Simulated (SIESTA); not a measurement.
# NbB2 under changes of volume

One of the cells (9.089 Å³/atom); the others are scaled copies at fixed shape and fractional positions:

```xyz
3
Lattice="3.0860 0.0000 0.0000 -1.5430 2.6726 0.0000 0.0000 0.0000 3.3060" Properties=species:S:1:pos:R:3 pbc="T T T"
Nb    0.0000    0.0000    0.0000
B     1.5430    0.8909    1.6530
B     0.0000    1.7817    1.6530
```

```yaml
Program: SIESTA 5.4.2
Functional: LDA
Potentials_or_basis: PseudoDojo 0.4 standard (LDA files)
Basis: DZP (energy shift 0.003 Ry; two zetas on semicore shells)
Grid_cutoff: 800 Ry
Energy_shift: 0.003 Ry
k_mesh: 10 × 10 × 8
Occupations: fermi-dirac, width 0.05 eV
Spin: no spin polarisation
```

```tsv
volume (Å³/atom)	energy over the lowest point (meV/atom)	pressure (GPa)
8.543	23.97	18.2
8.725	7.83	10.4
8.907	0.10	3.4
9.089	0.00	-3.0
9.271	6.72	-8.7
9.452	19.62	-13.9
9.634	?	?
```

Question: What does the run at 9.634 Å³/atom give?

Answer: Energy over the lowest point 38.08 meV/atom; pressure -18.5 GPa.

Worked out: A Birch-Murnaghan fit of order 3 (a polynomial in V^(-2/3)) to the other rows has its minimum at 9.00 Å³/atom with B0 = V·E''(V) = 314 GPa and B' = 4.0 at fixed shape and positions, which overstates the stiffness. It gives 38.18 meV/atom at 9.634 Å³/atom, against the run's 38.08, and -dE/dV = -18.7 GPa, against -18.5.

Energies are extrapolated to zero smearing.

Caveats: the basis of atomic orbitals isn't converged, which shifts pressures, moduli and gaps.

Timing: 6 of the runs behind this (LDA single point; inputs of 3 atoms) took 2.8 to 3.3 min of wall time each (median 3 min), on one thread of Arm Neoverse V2. Launch command of the longest: `siesta NbB2.fdf > NbB2.out 2>&1`. The hosts were shared with other jobs, which can slow a run.
